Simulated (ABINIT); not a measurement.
# CdSe (F-43m) in ABINIT: settings compared, part 2 of 2

ABINIT 10.8.3 (patched build). Earlier steps stand in the parts before.

### Step 3. Single point, PBE-EpsX

Contents of run.abi:

```
# Pseudopotentials
pp_dirpath "./"
pseudos "Cd_ONCV_PBE-1.2.upf, Se_ONCV_PBE-1.2.upf"

# Structure
acell 3*1.0
rprim
     0.0000000000     5.8019716937     5.8019716937
     5.8019716937     0.0000000000     5.8019716937
     5.8019716937     5.8019716937     0.0000000000
ntypat 2
znucl 48 34
natom 2
typat 1 2
xcart
     0.0000000000     0.0000000000     0.0000000000
     2.9009858468     2.9009858468     2.9009858468

# Plane-wave basis
ecut 18.0

# k points
kptopt 1
ngkpt 3 3 3
nshiftk 1
shiftk 0.0 0.0 0.0

# Exchange and correlation
ixc 41
hyb_mixing 0.1305

# Bands and occupations
nband 15
occopt 1

# SCF cycle
nstep 60
diemac 6.0
toldfe 1.0e-7

# Output
iomode 3
prtwf 0
prtden 0
prteig 0
prtebands 0
enunit 1
prtvol 2
```

Potentials or basis: SG15 NC PBE v1.2.

Run with:

```
> mpirun --bind-to none -np 4 abinit run.abi > log 2>&1
```

run.abo:

```text
.Version 10.8.3 of ABINIT
 Symmetries : space group F-4 3 m (#216); Bravais cF (face-center cubic)
================================================================================
 Values of the parameters that define the memory need of the present run
     intxc =       0    ionmov =       0      iscf =       7    lmnmax =       6
     lnmax =       6     mgfft =      32  mpssoang =       3    mqgrid =    3001
     natom =       2  nloc_mem =       1    nspden =       1   nspinor =       1
    nsppol =       1      nsym =      24    n1xccc =       0    ntypat =       2
    occopt =       1   xclevel =       2
       mpw =        1430          nfft =       32768          nkpt =           4
================================================================================
================================================================================

--------------------------------------------------------------------------------
------------- Echo of variables that govern the present computation ------------
--------------------------------------------------------------------------------
 -outvars: echo values of preprocessed input variables --------
            acell      1.0000000000E+00  1.0000000000E+00  1.0000000000E+00 Bohr
              amu      1.12411000E+02  7.89600000E+01
           diemac      6.00000000E+00
             ecut      1.80000000E+01 Hartree
           enunit           1
   hyb_mixing          1.3050000000E-01
              ixc          41
         kptrlatt        3    0    0      0    3    0      0    0    3
          kptrlen      2.46156812E+01
            natom           2
            nband          15
          nbandhf          13
            ngfft          32      32      32
             nkpt           4
           nkpthf          27
            nstep          60
             nsym          24
           ntypat           2
           prtden           0
        prtebands           0
           prteig           0
           prtvol           2
            prtwf           0
            rprim      0.0000000000E+00  5.8019716937E+00  5.8019716937E+00
                       5.8019716937E+00  0.0000000000E+00  5.8019716937E+00
                       5.8019716937E+00  5.8019716937E+00  0.0000000000E+00
          spgroup         216
           toldfe      1.00000000E-07 Hartree
            typat      1  2
          usefock           1
           xangst      0.0000000000E+00  0.0000000000E+00  0.0000000000E+00
                       1.5351355983E+00  1.5351355983E+00  1.5351355983E+00
            xcart      0.0000000000E+00  0.0000000000E+00  0.0000000000E+00
                       2.9009858469E+00  2.9009858469E+00  2.9009858468E+00
             xred      0.0000000000E+00  0.0000000000E+00  0.0000000000E+00
                       2.5000000000E-01  2.5000000000E-01  2.5000000000E-01
            znucl       48.00000   34.00000

================================================================================

 chkinp: Checking input parameters for consistency.

================================================================================
== DATASET  1 ==================================================================

--- !DatasetInfo
[... 95 lines left out ...]

 ----iterations are completed or convergence reached----

 Mean square residual over all n,k,spin=   14.741E-09; max=  88.441E-08
   0.0000  0.0000  0.0000    1  1.40716E-12 kpt; spin; max resid(k); each band:
  2.85E-13 2.29E-13 1.90E-13 6.53E-14 1.81E-13 1.26E-12 1.27E-12 1.26E-12
  6.51E-15 6.54E-15 1.41E-12 1.35E-12 1.32E-12 5.14E-13 4.14E-13
   0.3333  0.0000  0.0000    1  8.84410E-07 kpt; spin; max resid(k); each band:
  3.45E-13 1.30E-13 1.90E-13 2.15E-13 5.78E-13 9.63E-13 1.05E-12 3.35E-14
  8.48E-14 1.03E-12 9.72E-13 1.05E-12 1.04E-12 5.29E-13 8.84E-07
   0.3333  0.3333  0.0000    1  1.38786E-12 kpt; spin; max resid(k); each band:
  4.07E-13 2.11E-13 1.13E-13 1.13E-13 7.45E-13 5.90E-13 5.89E-13 1.17E-12
  3.60E-15 8.38E-13 1.39E-12 6.97E-13 6.97E-13 3.83E-13 9.12E-13
  -0.3333  0.3333  0.0000    1  9.77738E-13 kpt; spin; max resid(k); each band:
  4.24E-13 1.10E-13 1.03E-13 1.76E-13 9.20E-13 8.45E-13 5.96E-13 1.64E-13
  5.23E-14 9.78E-13 7.48E-13 7.05E-13 7.41E-13 7.17E-13 6.64E-13
 reduced coordinates (array xred) for    2 atoms
       0.000000000000      0.000000000000      0.000000000000
       0.250000000000      0.250000000000      0.250000000000
 rms dE/dt=  7.1225E-29; max dE/dt=  0.0000E+00; dE/dt below (all hartree)
    1      -0.000000000000     -0.000000000000     -0.000000000000
    2       0.000000000000      0.000000000000      0.000000000000

 cartesian coordinates (angstrom) at end:
    1      0.00000000000000     0.00000000000000     0.00000000000000
    2      1.53513559826371     1.53513559826371     1.53513559826371

 cartesian forces (hartree/bohr) at end:
    1      0.00000000000000     0.00000000000000     0.00000000000000
    2     -0.00000000000000    -0.00000000000000    -0.00000000000000
 frms,max,avg= 5.4665556E-30 9.3202806E-30   0.000E+00  0.000E+00  0.000E+00 h/b

 cartesian forces (eV/Angstrom) at end:
    1      0.00000000000000     0.00000000000000     0.00000000000000
    2     -0.00000000000000    -0.00000000000000    -0.00000000000000
 frms,max,avg= 2.8110159E-28 4.7926810E-28   0.000E+00  0.000E+00  0.000E+00 e/A
 length scales=  1.000000000000  1.000000000000  1.000000000000 bohr
              =  0.529177210544  0.529177210544  0.529177210544 angstroms
 Fermi (or HOMO) energy (eV) =   2.70510   Average Vxc (eV)=  -7.82422
 Eigenvalues (   eV  ) for nkpt=   4  k points:
 kpt#   1, nband= 15, wtk=  0.03704, kpt=  0.0000  0.0000  0.0000 (reduced coord)
-101.65544  -61.84898  -61.84898  -61.84898  -10.30088   -5.76807   -5.76807   -5.76807
  -5.41679   -5.41679    2.70510    2.70510    2.70510    4.00038    9.48580
 kpt#   2, nband= 15, wtk=  0.29630, kpt=  0.3333  0.0000  0.0000 (reduced coord)
-101.65531  -61.84915  -61.84912  -61.84912  -10.03239   -5.69600   -5.69600   -5.40795
  -5.40795   -5.38150   -0.86147    2.12983    2.12983    5.85391   10.06232
 kpt#   3, nband= 15, wtk=  0.22222, kpt=  0.3333  0.3333  0.0000 (reduced coord)
-101.65526  -61.84920  -61.84916  -61.84916   -9.94676   -5.59278   -5.59278   -5.56419
  -5.37675   -5.30206   -0.67892    1.25595    1.25595    6.98672    7.35075
 kpt#   4, nband= 15, wtk=  0.44444, kpt= -0.3333  0.3333  0.0000 (reduced coord)
-101.65536  -61.84919  -61.84915  -61.84882   -9.85604   -5.62866   -5.59029   -5.45168
  -5.40424   -4.98850   -1.34090    0.15598    1.42696    7.35704    9.11151
 Total charge density [el/Bohr^3]
)     Maximum=    1.5987E+00  at reduced coord.    0.0313    0.0313    0.9063
)Next maximum=    1.5987E+00  at reduced coord.    0.0313    0.9063    0.0313
)     Minimum=    1.0798E-04  at reduced coord.    0.2500    0.2500    0.2500
)Next minimum=    1.0974E-03  at reduced coord.    0.7500    0.7500    0.7500
   Integrated=    2.6000E+01

--- !EnergyTerms
iteration_state     : {dtset: 1, }
comment             : Components of total free energy in Hartree
kinetic             :  5.06285902582890E+01
hartree             :  5.64667486977889E+01
xc                  : -1.40321180067086E+01
Ewald energy        : -9.44275762108564E+01
psp_core            :  3.51393613916135E+00
local_psp           : -1.49516533020500E+02
non_local_psp+x     : -1.75541611844391E+01
total_energy        : -1.64921113327265E+02
...

--- !EnergyTermsDC
iteration_state     : {dtset: 1, }
comment             : '"Double-counting" decomposition of free energy'
band_energy         : -2.37154689506581E+01
Ewald energy        : -9.44275762108564E+01
psp_core            :  3.51393613916135E+00
xc_dc               : -5.02920018821635E+01
total_energy_dc     : -1.64921110904517E+02
...

 Cartesian components of stress tensor (hartree/bohr^3)
  sigma(1 1)= -3.90857688E-05  sigma(3 2)=  0.00000000E+00
  sigma(2 2)= -3.90857688E-05  sigma(3 1)=  0.00000000E+00
  sigma(3 3)= -3.90857688E-05  sigma(2 1)=  0.00000000E+00

-Cartesian components of stress tensor (GPa)         [Pressure=  1.1499E+00 GPa]
- sigma(1 1)= -1.14994302E+00  sigma(3 2)=  0.00000000E+00
- sigma(2 2)= -1.14994302E+00  sigma(3 1)=  0.00000000E+00
- sigma(3 3)= -1.14994302E+00  sigma(2 1)=  0.00000000E+00

== END DATASET(S) ==============================================================
================================================================================

 -outvars: echo values of variables after computation  --------
            acell      1.0000000000E+00  1.0000000000E+00  1.0000000000E+00 Bohr
           etotal     -1.6492111333E+02
            fcart      1.1794193162E-30  9.3202805947E-30  1.1794193162E-30
                      -1.1794193162E-30 -9.3202805947E-30 -1.1794193162E-30
            rprim      0.0000000000E+00  5.8019716937E+00  5.8019716937E+00
                       5.8019716937E+00  0.0000000000E+00  5.8019716937E+00
                       5.8019716937E+00  5.8019716937E+00  0.0000000000E+00
           strten     -3.9085768826E-05 -3.9085768826E-05 -3.9085768826E-05
                       0.0000000000E+00  0.0000000000E+00  0.0000000000E+00
           xangst      0.0000000000E+00  0.0000000000E+00  0.0000000000E+00
                       1.5351355983E+00  1.5351355983E+00  1.5351355983E+00
             xred      0.0000000000E+00  0.0000000000E+00  0.0000000000E+00
                       2.5000000000E-01  2.5000000000E-01  2.5000000000E-01
 Calculation completed.
```

Hardware: 4 MPI ranks of Arm Neoverse V1, shared host.

What came out:

| Item | Value |
| --- | --- |
| Free energy | -4487.7321 eV |
| Pressure | 1.1 GPa |
| Band gap on the k mesh | 1.30 eV, direct |
| Valence electrons inside the program's atomic spheres | Cd 17.02; Se 3.25 |

Caveat: the k mesh is coarse (spacing up to 0.59 Å⁻¹), so the values aren't converged, least of all with exact exchange; exact exchange is summed on a coarse mesh, which widens gaps by tenths of an eV; the potentials were made for another functional, which shifts forces and pressure.

### Step 4. Equation of state, LDA

Contents of run.abi:

```
# Datasets: one volume each
ndtset 7
getwfk -1
scalecart1 3*0.9795861087
scalecart2 3*0.9864848297
scalecart3 3*0.9932883884
scalecart4 3*1.0000000000
scalecart5 3*1.0066227096
scalecart6 3*1.0131594038
scalecart7 3*1.0196128224

# Pseudopotentials
pp_dirpath "./"
pseudos "Cd.LDA_PW-JTH.xml, Se.LDA_PW-JTH.xml"

# Structure
acell 3*1.0 Angstrom
rprim
     0.0000000000     3.0702711986     3.0702711986
     3.0702711986     0.0000000000     3.0702711986
     3.0702711986     3.0702711986     0.0000000000
ntypat 2
znucl 48 34
natom 2
typat 1 2
xred
     0.0000000000     0.0000000000     0.0000000000
     0.2500000000     0.2500000000     0.2500000000

# Plane-wave basis
ecut 22.0
pawecutdg 44.0

# k points
kptopt 1
ngkpt 8 8 8
nshiftk 1
shiftk 0.0 0.0 0.0

# Exchange and correlation
ixc 7

# Bands and occupations
nband 13
occopt 3
tsmear 0.00183747

# SCF cycle
nstep 100
tolvrs 1.0e-9

# Output
iomode 3
prtwf 1
prtden 0
prteig 0
prtebands 0
enunit 2
```

Potentials or basis: JTH PAW LDA v2.0.

Run with:

```
> abinit run.abi > log 2>&1
```

run.abo:

```text
.Version 10.8.3 of ABINIT
 DATASET    1 : space group F-4 3 m (#216); Bravais cF (face-center cubic)
================================================================================
 Values of the parameters that define the memory need for DATASET  1.
     intxc =       0    ionmov =       0      iscf =      17    lmnmax =      18
     lnmax =       6     mgfft =      36  mpssoang =       3    mqgrid =    3001
     natom =       2  nloc_mem =       2    nspden =       1   nspinor =       1
    nsppol =       1      nsym =      24    n1xccc =       1    ntypat =       2
    occopt =       3   xclevel =       1
       mpw =        1832          nfft =       46656          nkpt =          29
 PAW method is used; the additional fine FFT grid is defined by:
   mgfftf=        50    nfftf =    125000
================================================================================
================================================================================
[... 71 lines left out ...]
 DATASET    7 : space group F-4 3 m (#216); Bravais cF (face-center cubic)
================================================================================
 Values of the parameters that define the memory need for DATASET  7.
     intxc =       0    ionmov =       0      iscf =      17    lmnmax =      18
     lnmax =       6     mgfft =      36  mpssoang =       3    mqgrid =    3001
     natom =       2  nloc_mem =       2    nspden =       1   nspinor =       1
    nsppol =       1      nsym =      24    n1xccc =       1    ntypat =       2
    occopt =       3   xclevel =       1
       mpw =        2051          nfft =       46656          nkpt =          29
 PAW method is used; the additional fine FFT grid is defined by:
[... 1483 lines left out ...]
            acell      1.8897261259E+00  1.8897261259E+00  1.8897261259E+00 Bohr
           etotal1    -5.7393795782E+01
           etotal2    -5.7393600380E+01
           etotal3    -5.7393117609E+01
           etotal4    -5.7392380354E+01
           etotal5    -5.7391418367E+01
           etotal6    -5.7390257692E+01
           etotal7    -5.7388921831E+01
            fcart1     1.0809417324E-48  9.2531787269E-32 -1.0809417324E-48
                      -1.0809417324E-48 -9.2531787269E-32  1.0809417324E-48
            fcart2     4.5942345332E-32 -1.3782703600E-31  4.5942345332E-32
                      -4.5942345332E-32  1.3782703600E-31 -4.5942345332E-32
            fcart3     9.1255323711E-32  9.1255323711E-32 -2.7376597113E-31
                      -9.1255323711E-32 -9.1255323711E-32  2.7376597113E-31
            fcart4     9.0642853422E-32  9.0642853422E-32 -2.7192856027E-31
                      -9.0642853422E-32 -9.0642853422E-32  2.7192856027E-31
            fcart5    -7.2037201273E-31  1.8009300318E-31  3.6018600637E-31
                       7.2037201273E-31 -1.8009300318E-31 -3.6018600637E-31
[... 38 lines left out ...]
                       0.0000000000E+00  0.0000000000E+00  0.0000000000E+00
           xangst1     0.0000000000E+00  0.0000000000E+00  0.0000000000E+00
                       1.5037975080E+00  1.5037975080E+00  1.5037975080E+00
           xangst2     0.0000000000E+00  0.0000000000E+00  0.0000000000E+00
                       1.5143879802E+00  1.5143879802E+00  1.5143879802E+00
           xangst3     0.0000000000E+00  0.0000000000E+00  0.0000000000E+00
                       1.5248323654E+00  1.5248323654E+00  1.5248323654E+00
           xangst4     0.0000000000E+00  0.0000000000E+00  0.0000000000E+00
                       1.5351355993E+00  1.5351355993E+00  1.5351355993E+00
           xangst5     0.0000000000E+00  0.0000000000E+00  0.0000000000E+00
                       1.5453023566E+00  1.5453023566E+00  1.5453023566E+00
           xangst6     0.0000000000E+00  0.0000000000E+00  0.0000000000E+00
                       1.5553370685E+00  1.5553370685E+00  1.5553370685E+00
           xangst7     0.0000000000E+00  0.0000000000E+00  0.0000000000E+00
                       1.5652439412E+00  1.5652439412E+00  1.5652439412E+00
             xred      0.0000000000E+00  0.0000000000E+00  0.0000000000E+00
                       2.5000000000E-01  2.5000000000E-01  2.5000000000E-01
 Calculation completed.
```

Results:

| Property | Result |
| --- | --- |
| Equilibrium volume | 27.14 Å³/atom (rough: see the caveat) |
| Bulk modulus | 58 GPa (rough) |

Energy against volume, from the lowest point:
```
volume (Å³/atom)  energy (meV/atom)
          27.206               0.00
          27.784               2.66
          28.363               9.23
          28.942              19.26
          29.521              32.35
          30.100              48.14
          30.679              66.31
```

Caveat: pressures at fixed basis lie under the slope of the energies; the minimum lies near or beyond the end of the volumes run.
